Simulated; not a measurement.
# Volume change from r2SCAN to PBEsol

All results are calculated. Density functional relaxation to zero force (and stress, where the cell is free) that keeps the start's symmetry, energy at zero smearing over the elements' standard crystals or gases in the same functional; plane waves with PAW datasets, Gamma-centred k mesh.

Settings of every row: dispersion none; spin none; occupations gaussian; smearing width 0.1 eV; freedom cell atoms; force tolerance 0.01 eV/Å.

Limits: cells from prototypes or lists of computed structures, which needn't be the stable phases (Zn, Ti, Pd, Cu, Li, Zr).

Limits of some rows: lies under the reference phase in this functional (Ti).

Each row is one system, relaxed from the same start, with functional r2SCAN and with PBEsol. The wave cutoff is 500 eV in the first and 420 eV in the second. The rows are a selection: systems with far-off first values are left out.

```csv
row,formula,space group,atoms in the cell,V at the start (Å³/atom),k mesh,r2SCAN (%),PBEsol (%)
1,Y,P6_3/mmc (194),4,34.02,15x15x4,-2.48,-9.33
2,Zn,R-3m (166),1,14.60,24x24x24,-1.98,?
3,Ti,P6/mmm (191),3,17.02,12x12x16,-0.03,-3.23
4,Pd,Pm-3n (223),8,15.23,8x8x8,0.67,-1.82
5,Cu,Pm-3n (223),8,11.60,8x8x8,1.12,0.03
6,Li,P6/mmm (191),1,20.70,21x21x20,1.44,-2.10
7,Zr,R-3m (166),1,22.61,21x21x21,3.18,-1.70
```

Question: what volume change should Zn (row 2) have with PBEsol?

Worked estimate. Take the shift, the second value less the first: -6.85, -3.20, -2.49, -1.09, -3.54, -4.88 % in the shown rows, -3.675 % in the mean. Its slope on the first value, 0.452, is under 2.5 standard errors, so the mean serves, with a standard deviation of 1.99 %. The shift is -3.67 %, which gives -1.98 − 3.67 = -5.65 %.

The calculation gave -3.10 %, a shift of -1.12. The estimate is 2.55 % too low, within two standard deviations; taking the first value unchanged would miss by 1.12 %.

Wall time of the runs: PBEsol cell relaxation (7 runs), 16 s to 2.7 min each; r2SCAN cell relaxation (7 runs), 43 s to 3.4 min each. They ran on one thread (processor not recorded). This isn't a like-for-like benchmark. The program was a development build.
